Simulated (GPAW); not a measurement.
# CaHg2 (P-3m1) in GPAW: band structure with revPBE

Aim: the band structure of CaHg2 with revPBE.

Everything below comes from runs of GPAW 26.7.0. Logs are shortened: lines on timing, memory, paths and dates and some standing lists are left out, and cuts for length are marked. The log counts tension as positive stress, the text compression.

**1. Starting point**

Symmetry: P-3m1, No. 164, trigonal system. Conventional cell: a = 5.406 Å, b = 5.406 Å, c = 3.590 Å, α = 90.00°, β = 90.00°, γ = 120.00°. Around Hg (site symmetry 3m) lie 3 Ca at 3.13 Å and 5 Hg at 3.14 to 3.59 Å. Ca (site symmetry -3m) is surrounded by 6 Hg at 3.13 Å and 2 Ca at 3.59 Å.

The cell comes from a database or a generator and needn't be the stable form of this composition.

**2. Band structure, revPBE**

run.py reads:

```python
from ase import Atoms
from ase.dft.bandgap import bandgap
from ase.io import write
from ase.units import GPa
from gpaw import GPAW, PW

atoms = Atoms(['Hg', 'Hg', 'Ca'],
              cell=[[5.4058057195, 0.0, 0.0],
                    [-2.7029028597, 4.681565081, 0.0],
                    [0.0, 0.0, 3.589869]],
              scaled_positions=[[0.3333333333, 0.6666666667, 0.053168],
                                [0.6666666667, 0.3333333333, 0.946832],
                                [0.0, 0.0, 0.0]],
              pbc=True)

calc = GPAW(mode=PW(600),
            xc='revPBE',
            kpts={'size': (6, 6, 8), 'gamma': True},
            occupations={'name': 'methfessel-paxton', 'width': 0.2, 'order': 1},
            nbands=29,
            convergence={'density': 1e-05, 'energy': 1e-05},
            maxiter=150,
            txt='gpaw.txt')
atoms.calc = calc
energy = atoms.get_potential_energy()
forces = atoms.get_forces()
stress = atoms.get_stress()
calc.write('gs.gpw')
write('result.traj', atoms)
print(f'Energy: {energy:.6f} eV')
print('Forces (eV/A):')
print(forces.round(4))
print('Stress (GPa):', (stress / GPa).round(3))
print('Fermi level:', round(calc.get_fermi_level(), 4), 'eV')
print(f'Gap: {bandgap(calc)[0]:.4f} eV, direct: {bandgap(calc, direct=True)[0]:.4f} eV')

path = atoms.cell.bandpath('GMKGALHA,LM,KH', npoints=60, eps=1e-4)
bs_calc = calc.fixed_density(kpts=path, symmetry='off', nbands=47,
                             convergence={'bands': 'CBM+6.0', 'eigenstates': 1e-6}, txt='bands.txt')
bs = bs_calc.band_structure()
bs.write('bs.json')
print(f'Gap on the path: {bandgap(bs_calc)[0]:.4f} eV')
```

Potentials or basis: the program's PAW data sets (release 1.2.1) made for this functional, pw.

Run with:

```
$ OMP_NUM_THREADS=1 python run.py
```

gpaw.txt:

```text
__  _  _
 | _ |_)|_||  |
 |__||  | ||/\| - 26.7.0

Input parameters:
  mode=PW(ecut=600.0),
  convergence={'density': 1e-05, 'energy': 1e-05},
  kpts=MonkhorstPack(size=(6, 6, 8), gamma=True),
  maxiter=150,
  nbands=29,
  occupations=Occupations(name='methfessel-paxton', width=0.2, order=1),
  xc=XC(name='revPBE')

Diagonalizing LCAO Hamiltonian
Converting LCAO to pw mode

              Hg

         Hg

       Ca

Atoms  # Å, Bohr magnetons
|   | symbol |         x |        y |        z |    initial magnetic moments |
|---|--------|-----------|----------|----------|-----------------------------|
| 0 |     Hg | -0.000000 | 3.121043 | 0.190866 | ( 0.0000,  0.0000,  0.0000) |
| 1 |     Hg |  2.702903 | 1.560522 | 3.399003 | ( 0.0000,  0.0000,  0.0000) |
| 2 |     Ca |  0.000000 | 0.000000 | 0.000000 | ( 0.0000,  0.0000,  0.0000) |

Unit cell  # Å
| periodic |         x |        y |        z |  lengths |     angles |
|----------|-----------|----------|----------|----------|------------|
|      yes |  5.405806 | 0.000000 | 0.000000 | 5.405806 |  90.000000 |
|      yes | -2.702903 | 4.681565 | 0.000000 | 5.405806 |  90.000000 |
|      yes |  0.000000 | 0.000000 | 3.589869 | 3.589869 | 120.000000 |

Number of symmetries: 12
Symmetry operations  # r_c * U_cc + t_c -> r_c
|    | kind |            matrix            |
|----|------|------------------------------|
|  0 |  σ   |  1, 1, 0,  0,-1, 0,  0, 0, 1 |
|  1 |  S6  |  1, 1, 0, -1, 0, 0,  0, 0,-1 |
|  2 |  E   |  1, 0, 0,  0, 1, 0,  0, 0, 1 |
|  3 |  C2  |  1, 0, 0, -1,-1, 0,  0, 0,-1 |
|  4 |  C2  |  0, 1, 0,  1, 0, 0,  0, 0,-1 |
|  5 |  C3  |  0, 1, 0, -1,-1, 0,  0, 0, 1 |
|  6 |  S6  |  0,-1, 0,  1, 1, 0,  0, 0,-1 |
|  7 |  σ   |  0,-1, 0, -1, 0, 0,  0, 0, 1 |
|  8 |  σ   | -1, 0, 0,  1, 1, 0,  0, 0, 1 |
|  9 |  i   | -1, 0, 0,  0,-1, 0,  0, 0,-1 |
| 10 |  C3  | -1,-1, 0,  1, 0, 0,  0, 0, 1 |
| 11 |  C2  | -1,-1, 0,  0, 1, 0,  0, 0,-1 |

BZ-sampling:
  Number of BZ points: 288
  Number of IBZ points: 44

  Monkhorst-Pack size: [6, 6, 8]
  Monkhorst-Pack shift: [0.08333333333333333, 0.08333333333333333, 0.0625]

K-points  # in reciprocal-cell coordinates
|     |                                coordinates |     weight |
|-----|--------------------------------------------|------------|
|   0 | (  0.00000000,   0.00000000,   0.00000000) | 0.00347222 |
|   1 | (  0.00000000,   0.00000000,   0.12500000) | 0.00694444 |
|   2 | (  0.00000000,   0.00000000,   0.25000000) | 0.00694444 |
|   3 | (  0.00000000,   0.00000000,   0.37500000) | 0.00694444 |
|   4 | (  0.00000000,   0.00000000,   0.50000000) | 0.00347222 |
|   5 | (  0.16666667,   0.00000000,  -0.37500000) | 0.02083333 |
|   6 | (  0.16666667,   0.00000000,  -0.25000000) | 0.02083333 |
|   7 | (  0.16666667,   0.00000000,  -0.12500000) | 0.02083333 |
|   8 | (  0.16666667,   0.00000000,   0.00000000) | 0.02083333 |
|   9 | (  0.16666667,   0.00000000,   0.12500000) | 0.02083333 |
| ... |                                            |            |
|  43 | (  0.50000000,   0.50000000,   0.50000000) | 0.01041667 |

Plane wave coefficients: 3060
Cutoff: 600.0 eV

Spin-components: 1 (collinear spins)
Bands:           29
Projectors:      17
Spin-degeneracy: 2
Datatype:        complex128

Parallelization:
  kpt:    1
  domain: 1
  band:   1

Density:
  Valence electrons: 46.0
  Components: 1
  Grid points: [32 32 21]
  Charge: 0.0  # |e|

Potential:
  Grid points: [32 32 21]

species:
  Hg:
    name:    Mercury
    Z:       80.0
    valence: 18
    core:    62
    charge:  0.0  # [|e|]
    compensation charges:
      type: gauss
      rc: 0.41  # [Å]
      lmax: 2
    cutoffs:
      filter: 2.17  # [Å]
      core: 2.06  # [Å]
    projectors
    | kind |    occ | energy [eV] | rcut [Å] |
    |------|--------|-------------|----------|
    |   6s |  2.000 |      -6.686 |    1.307 |
    |   5p |  6.000 |     -66.502 |    1.291 |
    |   6p |  0.000 |      -1.016 |    1.291 |
    |   5d | 10.000 |      -9.835 |    1.302 |
    |    s |        |      20.525 |    1.307 |
    |    d |        |      17.376 |    1.302 |

    Using partial waves for Hg as LCAO basis

  Ca:
    name:    Calcium
    Z:       20.0
    valence: 10
    core:    10
    charge:  0.0  # [|e|]
    compensation charges:
      type: gauss
      rc: 0.37  # [Å]
      lmax: 2
    cutoffs:
      filter: 2.10  # [Å]
      core: 1.17  # [Å]
    projectors
    | kind |    occ | energy [eV] | rcut [Å] |
    |------|--------|-------------|----------|
    |   3s |  2.000 |     -47.158 |    1.175 |
    |   4s |  2.000 |      -3.737 |    1.175 |
    |   3p |  6.000 |     -28.037 |    1.154 |
    |    p |        |      -0.826 |    1.154 |
    |    d |        |       0.000 |    0.937 |

    Using partial waves for Ca as LCAO basis

Reference energy: -1084847.143330  # eV

eigensolver:
  PPCG
  Converge bands: occupied
  niter=2

density mixing:
  MSR1-Mixer
  Pratt-step length: 0.05
  Maximum mixing coefficient: 0.75
  Old densities: 10
  SVD Regularization: 0.005
  Good broyden scale: 1.0
  Trust region scale: 1.0
  Backstep threshold: 4.0
  History deletion threshold: 6.0
  Fourier metric: weight=20.0, sigma=0.015

occupation numbers:
  Methfessel-Paxton:
    width: 0.2000  # eV
    order: 1

poisson solver:
  ecut: 4800.0  # eV

xc functional:
  name: revPBE with 2 nearest neighbor stencil

convergence criteria:
- Maximum integral of absolute [dens]ity change: 1e-05 electrons / valence electron
- Maximum [total energy] change in last 3 cyles: 1e-05 eV / valence electron
- Maximum integral of absolute [eigenst]ate change: 4e-08 eV^2 / valence electron
maximum number of iterations: 150

SCF iterations
|iter     | |      energy | eigst |  dens |
|---------|-|-------------|-------|-------|
|iter:   1| |   -3.427249 | +0.04 |       |
|iter:   2| |   -3.588265 | -1.14 | -1.50 |
|iter:   3| |   -4.423071 | -1.11 | -1.53 |
|iter:   4| |   -3.423793 | -1.45 | -1.56 |
|iter:   5| |   -3.444831 | -2.71 | -2.00 |
|iter:   6| |   -3.462334 | -2.79 | -2.26 |
|iter:   7| |   -3.463019 | -3.81 | -3.11 |
|iter:   8| |   -3.463165 | -4.62 | -3.60 |
|iter:   9| |   -3.463182c| -5.44 | -4.12 |
|iter:  10| |   -3.463185c| -5.86 | -4.62 |
|iter:  11| |   -3.463185c| -7.02 | -5.23c|
|iter:  12| |   -3.463185c| -7.42c| -5.49c|

Converged in 12 steps
Energy contributions relative to reference atoms: (reference = -1084847.143330)

Energy contributions:
  Kinetic:          30.302250
  Coulomb:         -20.118933
  Zero:             -4.673203
  External:          0.000000
  Xc:               -8.973456
  Entropy:           0.000236
  Spinorbit:         0.000000
  ----------------------------
  Free energy:      -3.463106
  Extrapolated:     -3.463185

dipole moment: (-8.931681, -15.470125, -11.862640)  # |e|*Ang

Fermi level: 5.291
Eigenvalues  # (at kpt = [0.000, 0.000, 0.000])
| band index |      eig [eV] | occ [0-2] |
|------------|---------------|-----------|
|          0 |       -58.464 |     2.000 |
|        ... |               |           |
|         16 |        -1.753 |     2.000 |
|         17 |        -1.703 |     2.000 |
|         18 |        -1.703 |     2.000 |
|         19 |        -1.466 |     2.000 |
|         20 |        -1.466 |     2.000 |
|         21 |         4.184 |     2.000 |
|         22 |         4.909 |     2.021 |
|         23 |         4.909 |     2.021 |
|         24 |         5.771 |    -0.004 |
|         25 |         8.280 |    -0.000 |
|         26 |         8.280 |    -0.000 |
|         27 |        10.816 |     0.000 |
|         28 |        11.119 |     0.000 |

No gap
No difference between direct/indirect transitions

Forces  # eV/Ang
|       x |        y |        z |
|---------|----------|----------|
| 0.00000 | -0.00000 |  0.06410 |  # Hg   0
| 0.00000 |  0.00000 | -0.06410 |  # Hg   1
| 0.00000 | -0.00000 |  0.00000 |  # Ca   2

Stress tensor  # eV/Ang^3
|         x |         y |         z |
|-----------|-----------|-----------|
| -0.013110 |  0.000000 |  0.000000 |
|  0.000000 | -0.013110 | -0.000000 |
|  0.000000 | -0.000000 | -0.004753 |

# Writing to gs.gpw (mode='')
```

Run time: 2.4 min. Hardware: 1 thread of Arm Neoverse V2, shared host; peak memory 0.46 GiB.

What came out:

```
Free energy             : -3.4631 eV
Pressure                : 1.7 GPa
Largest force           : 0.064 eV/Å
Band gap along the path : none (metal or under the smearing width)
```

Forces in eV/Å, atoms in the order of the input:
```
Hg   0.000  0.000  0.064
Hg   0.000  0.000 -0.064
Ca   0.000  0.000  0.000
```

Stress tensor (GPa, compression positive):
```
2.10 0.00 0.00
0.00 2.10 0.00
0.00 0.00 0.76
```

Levels at the corners of the path, in eV from the Fermi level:
```
point  band 19  band 20  band 21  band 22  band 23  band 24  band 25  band 26  band 27  band 28
    Γ    -6.99    -6.76    -6.76    -1.11    -0.38    -0.38     0.48     2.99     2.99     3.54
    M    -6.81    -6.74    -5.46    -4.89    -0.54    -0.41     1.67     2.33     3.20     3.56
    K    -6.73    -6.60    -4.99    -4.99    -2.43     1.04     2.03     2.03     3.36     3.36
    Γ    -6.99    -6.76    -6.76    -1.11    -0.38    -0.38     0.48     2.99     2.99     3.54
    A    -6.91    -6.50    -4.58    -1.94     0.68     0.68     0.95     1.76     1.76     3.81
    L    -6.63    -6.58    -3.44    -2.92    -0.93     0.75     1.41     1.67     2.01     2.76
    H    -6.63    -6.60    -3.01    -3.01    -0.32    -0.22    -0.22     2.05     2.81     2.81
    A    -6.91    -6.50    -4.58    -1.94     0.68     0.68     0.95     1.76     1.76     3.81
    L    -6.63    -6.58    -3.44    -2.92    -0.93     0.75     1.41     1.67     2.01     2.76
    M    -6.81    -6.74    -5.46    -4.89    -0.54    -0.41     1.67     2.33     3.20     3.56
    K    -6.73    -6.60    -4.99    -4.99    -2.43     1.04     2.03     2.03     3.36     3.36
    H    -6.63    -6.60    -3.01    -3.01    -0.32    -0.22    -0.22     2.05     2.81     2.81
```

Caveat: this smearing can pin the Fermi level at a band edge; spin-orbit coupling is left out, which moves the levels of the heavy elements.
